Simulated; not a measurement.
**Band structure of CaCN2**

```yaml
crystal:
  lattice:
    - [1.85041, 1.06834, 4.90481]
    - [-1.85041, 1.06834, 4.90481]
    - [0.00000, -2.13667, 4.90481]
  atoms:
    - { symbol: Ca, position: [0.00000, 0.00000, 0.00000] }
    - { symbol: C, position: [0.50000, 0.50000, 0.50000] }
    - { symbol: N, position: [0.41500, 0.41500, 0.41500] }
    - { symbol: N, position: [0.58500, 0.58500, 0.58500] }
```

Atom numbers follow the list: Ca1, C2, N3, N4.

The geometry is COD entry 1539973, unchecked; take it as a test cell.

The calculation used DFT, PBE, all-electron LAPW, scalar-relativistic.

Numerical set-up: a Γ-centred 10×10×10 k mesh, Fermi–Dirac smearing of 0.01 eV, basis error target 1 meV/atom, no spin polarisation.

Points in fractions of the reciprocal vectors of this cell: Γ (0, 0, 0), T (0.5, 0.5, 0.5), H2 (0.802, 0.198, 0.5), H0 (0.5, -0.198, 0.198), L (0.5, 0, 0), S0 (0.349, -0.349, 0), S2 (0.651, 0, 0.349), F (0.5, 0, 0.5). The path joins them by straight lines in the order Γ–T–H2–H0–L–Γ–S0–S2–F; legs that retrace an earlier one aren't tabulated. Energies are in eV from the top of the valence band.

(1) List the levels at H2 between -14 and 4 eV.

(2) List the levels at Γ between -14 and 4 eV.

(3) List the levels at S0 between -14 and 4 eV.

(4) What is the band gap?

## Answers

(1) -5.45, -4.62 (×2), -4.23, -1.38, -0.79.

(2) -6.52, -3.71 (×2), -3.43, -1.10 (×2), 3.59.

(3) -5.45, -4.67, -4.64, -4.17, -1.34, -0.82.

(4) 3.59 eV, indirect from T (0.5, 0.5, 0.5) to Γ.

Run time: the run behind this (4 atoms in its input) took 6.6 min of wall time on one thread (processor not recorded). The program was a development build.
